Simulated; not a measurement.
## Response of GaP to small distortions

```
Ga P
1.0
     0.00000    2.72525    2.72525
     2.72525    0.00000    2.72525
     2.72525    2.72525    0.00000
Ga P
1 1
Direct
  0.00000 0.00000 0.00000
  0.75000 0.75000 0.75000
```

Atoms are numbered in the order listed.

The cell is COD entry 9008846, as deposited and not checked against the literature; nothing was relaxed.

The calculation used DFT, PBEsol, all-electron PAW with datasets made for the crystal, scalar-relativistic.

Sampling and basis: a Γ-centred 12×12×12 k mesh, Fermi–Dirac smearing of 0.08 eV, cutoff 240 eV (chosen by the program for this cell), no spin polarisation.

The unchanged cell is at -0.57 GPa.

Semilocal functionals give too small gaps.

x, y and z are the Cartesian axes of the cell as listed; fractional coordinates follow a strain, and an engineering shear is twice the off-diagonal strain component.

Vzz stands for the principal value of largest size of the field-gradient tensor, whatever its axis.

Q: One change gave: energy change +7 meV/atom; stress change (xx, yy, zz, yz, xz, xy) 0.15, 0.15, 0.15, 1.86, 1.86, 1.86 GPa, compression positive; change of the force on Ga1 (0.169, 0.169, 0.169) eV/Å; Vzz in 10²¹ V/m²: Ga1 0 → -1.78 (η = 0.00), P2 0 → -0.74 (η = 0.00); gap on the k mesh 1.47 → 1.29 eV. Which change was it?
A. equal xy, yz and zx engineering shear strains of +2 %
B. equal xy, yz and zx engineering shear strains of -1 %
C. equal xy, yz and zx engineering shear strains of +1 %
D. equal xy, yz and zx engineering shear strains of -2 %

A: D. For equal xy, yz and zx engineering shear strains of -1 %: energy change +2 meV/atom; stress change (xx, yy, zz, yz, xz, xy) 0.04, 0.04, 0.04, 0.91, 0.91, 0.91 GPa, compression positive; change of the force on Ga1 (0.079, 0.079, 0.079) eV/Å; Vzz in 10²¹ V/m²: Ga1 0 → -0.89 (η = 0.00), P2 0 → -0.37 (η = 0.00); gap on the k mesh 1.47 → 1.43 eV. For equal xy, yz and zx engineering shear strains of +1 %: energy change +2 meV/atom; stress change (xx, yy, zz, yz, xz, xy) 0.04, 0.04, 0.04, -0.87, -0.87, -0.87 GPa, compression positive; change of the force on Ga1 (-0.070, -0.070, -0.070) eV/Å; Vzz in 10²¹ V/m²: Ga1 0 → 0.88 (η = 0.00), P2 0 → 0.36 (η = 0.00); gap on the k mesh 1.47 → 1.45 eV. For equal xy, yz and zx engineering shear strains of +2 %: energy change +6 meV/atom; stress change (xx, yy, zz, yz, xz, xy) 0.14, 0.14, 0.14, -1.71, -1.71, -1.71 GPa, compression positive; change of the force on Ga1 (-0.132, -0.132, -0.132) eV/Å; Vzz in 10²¹ V/m²: Ga1 0 → 1.77 (η = 0.00), P2 0 → 0.72 (η = 0.00); gap on the k mesh 1.47 → 1.42 eV.

Time and hardware: 5 timed runs behind this (inputs of 2 atoms) took 15 to 33 s of wall time each (median 30 s), on one thread of Arm Neoverse V1 or Arm Neoverse V2. Launch command: `dft run input.yaml --threads 1 --pin off --max-ram 3072MiB --backend cpu --events-out ev --progress --plain --runs-dir out`. The hosts were shared with other jobs. The program was a development build.
